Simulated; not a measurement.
A plane-wave DFT run (scalar-relativistic PAW potentials unless the input names others): input and command.

```yaml
crystal:
  lattice:
    - [-3.6210708598, 0.0, 0.0]
    - [0.0, -3.6210708598, 0.0]
    - [0.0, 0.0, 10.4149169679]
  atoms:
    - { symbol: Zr, position: [1.0, 0.0, 0.809696011] }
    - { symbol: Zr, position: [1.0, 0.0, 0.3024948014] }
    - { symbol: Zr, position: [0.5, 0.5, 0.0488941966] }
    - { symbol: Zr, position: [0.5, 0.5, 0.5560954062] }
    - { symbol: O, position: [0.0, 0.5, 0.9074783844] }
    - { symbol: O, position: [0.0, 0.5, 0.4002771748] }
    - { symbol: O, position: [1.0, 0.5, 0.14667657] }
    - { symbol: O, position: [1.0, 0.5, 0.6538777796] }
    - { symbol: O, position: [0.5, 0.0, 0.9655142424] }
    - { symbol: O, position: [0.5, 0.0, 0.4583130328] }
    - { symbol: O, position: [0.5, 1.0, 0.204712428] }
    - { symbol: O, position: [0.5, 1.0, 0.7119136376] }
basis:
  ecutwfc: 420
kpoints:
  mp_grid: { grid: [6, 6, 2] }
hamiltonian:
  xc: pbe
scf:
  occupations: { method: gaussian, width: 0.05 }
  max_iter: 100
output:
  forces: true
  eigenvalues: true
  stress: true
total_charge: -4
```

```bash
dft run input.yaml --threads 2 --pin off --max-ram 5120MiB --backend cpu --events-out ev --progress --plain --runs-dir out
```

Abridged log:
```
Basis set: ecut = 420 eV, 2635 PW (Γ), exchange–correlation on 50×50×144 points (8 copies of the dense FFT grid, shifted against one another)
Bands: 62, of which v1, the nominal top of the filled ones, is band 50 counted from 1 (49 counted from 0)
Symmetry: 4 space group operations
k-points: 32 of 72
SCF iter   1: F=—  HF=-21236.270175 eV  |F-HF|=—  |Δ(HF+E_count)|=         —  Δρ=1.12e-1  dr2=2.81e1  ethr=1.77e-3  ⟨swp⟩=5.8  Hψ=7673  notcnv=0  defer=8
SCF iter   2: F=—  HF=-21233.841465 eV  |F-HF|=—  |Δ(HF+E_count)|=    2.43e0  Δρ=7.65e-2  dr2=8.40e0  ethr=1.77e-3  ⟨swp⟩=3.4  Hψ=5178  notcnv=0  defer=143
SCF iter   3: F=—  HF=-21232.624994 eV  |F-HF|=—  |Δ(HF+E_count)|=    1.22e0  Δρ=2.25e-2  dr2=1.20e0  ethr=1.77e-3  ⟨swp⟩=2.4  Hψ=3741  notcnv=0  defer=142
SCF iter   4: F=—  HF=-21232.582684 eV  |F-HF|=—  |Δ(HF+E_count)|=   4.23e-2  Δρ=1.09e-2  dr2=2.90e-1  ethr=1.20e-3  ⟨swp⟩=1.2  Hψ=1935  notcnv=0  defer=142
SCF iter   5: F=—  HF=-21232.578373 eV  |F-HF|=—  |Δ(HF+E_count)|=   4.31e-3  Δρ=5.03e-3  dr2=1.25e-1  ethr=2.90e-4  ⟨swp⟩=2.0  Hψ=2118  notcnv=0  defer=146
SCF iter   6: F=—  HF=-21232.577241 eV  |F-HF|=—  |Δ(HF+E_count)|=   1.13e-3  Δρ=1.91e-3  dr2=1.21e-2  ethr=1.25e-4  ⟨swp⟩=1.0  Hψ=1838  notcnv=0  defer=146
SCF iter   7: F=—  HF=-21232.577528 eV  |F-HF|=—  |Δ(HF+E_count)|=   2.87e-4  Δρ=7.19e-4  dr2=1.90e-3  ethr=1.21e-5  ⟨swp⟩=1.0  Hψ=1850  notcnv=0  defer=146
SCF iter   8: F=—  HF=-21232.577539 eV  |F-HF|=—  |Δ(HF+E_count)|=   1.14e-5  Δρ=3.34e-4  dr2=2.70e-4  ethr=1.90e-6  ⟨swp⟩=1.9  Hψ=2180  notcnv=0  defer=146
SCF iter   9: F=—  HF=-21232.577529 eV  |F-HF|=—  |Δ(HF+E_count)|=   9.60e-6  Δρ=9.99e-5  dr2=3.77e-5  ethr=2.70e-7  ⟨swp⟩=1.8  Hψ=2027  notcnv=0  defer=146
SCF iter  10: F=—  HF=-21232.577495 eV  |F-HF|=—  |Δ(HF+E_count)|=   3.46e-5  Δρ=3.71e-5  dr2=2.94e-6  ethr=3.77e-8  ⟨swp⟩=2.4  Hψ=2688  notcnv=0  defer=146
SCF iter  11: F=—  HF=-21232.577495 eV  |F-HF|=—  |Δ(HF+E_count)|=   8.99e-8  Δρ=1.36e-5  dr2=4.07e-7  ethr=2.94e-9  ⟨swp⟩=2.3  Hψ=2655  notcnv=0  defer=146
SCF iter  12: F=—  HF=-21232.577495 eV  |F-HF|=—  |Δ(HF+E_count)|=   1.90e-8  Δρ=6.92e-6  dr2=1.46e-7  ethr=1.00e-10  ⟨swp⟩=10.5  Hψ=7734  notcnv=0
SCF iter  13: F=-21232.577495 eV  HF=-21232.577495 eV  |F-HF|=5.56e-9  |Δ(HF+E_count)|=   5.63e-9  Δρ=2.46e-6  dr2=1.16e-8  ethr=1.00e-10  ⟨swp⟩=3.1  Hψ=5351  notcnv=0
SCF 1 converged in 13 iterations: F = -21232.577495 eV  dr2 = 1.16e-8
SCF converged after 13 iterations
Free energy (F): -21232.577495 eV
Harris-Foulkes:  -21232.577495 eV  (|F-HF|=5.56e-9)
Internal energy: -21232.555336 eV  (E = F + TS)
E sigma→0 (E₀):  -21232.566415 eV
Entropy (-TS):   -0.022159 eV (-1.847 meV/atom)
Fermi energy:    15.980196 eV
--- Forces (eV/Å), atoms counted from 1 ---
  atom   1  Zr     0.00000000     0.00000000    -0.22676820
  atom   2  Zr     0.00000000     0.00000000    -0.03611375
  atom   3  Zr     0.00000000     0.00000000     0.78867743
  atom   4  Zr     0.00000000     0.00000000     0.14479129
  atom   5  O      0.00000000     0.00000000     0.29587716
  atom   6  O      0.00000000     0.00000000     0.51670857
  atom   7  O      0.00000000     0.00000000     0.92150777
  atom   8  O      0.00000000     0.00000000     0.40490620
  atom   9  O      0.00000000     0.00000000    -1.53835330
  atom  10  O      0.00000000     0.00000000    -0.44162011
  atom  11  O      0.00000000     0.00000000    -0.03359390
  atom  12  O      0.00000000     0.00000000    -0.79602013
--- Stress (GPa, compression-positive) ---
       -1.406274       0.000000       0.000000
        0.000000       1.363953       0.000000
        0.000000       0.000000     -11.288937
  P = ⅓ Tr σ = -3.7771 GPa (-37.771 kbar)
```

Q: What is wrong with this input?

A: The fault is a net charge on a solid that should be neutral, 4 electrons a cell too many, offset by a uniform background, so that energy and pressure hang on that convention (total_charge: not typed → -4, the first being the value of the sound run). Setting it back cures it. The run converged all the same, with a total energy on another zero, pressure -3.78 GPa (with the neutralising background of the charged cell), largest force 1.538 eV/Å, no gap on the mesh, so convergence alone doesn't show that an input is right. A reference run from the same start on usual settings converged with pressure 3.61 GPa, largest force 2.338 eV/Å, gap on the mesh 3.65 eV.

The run took 15 s on 2 threads of Arm Neoverse V2 (shared host), peak memory 0.48 GiB.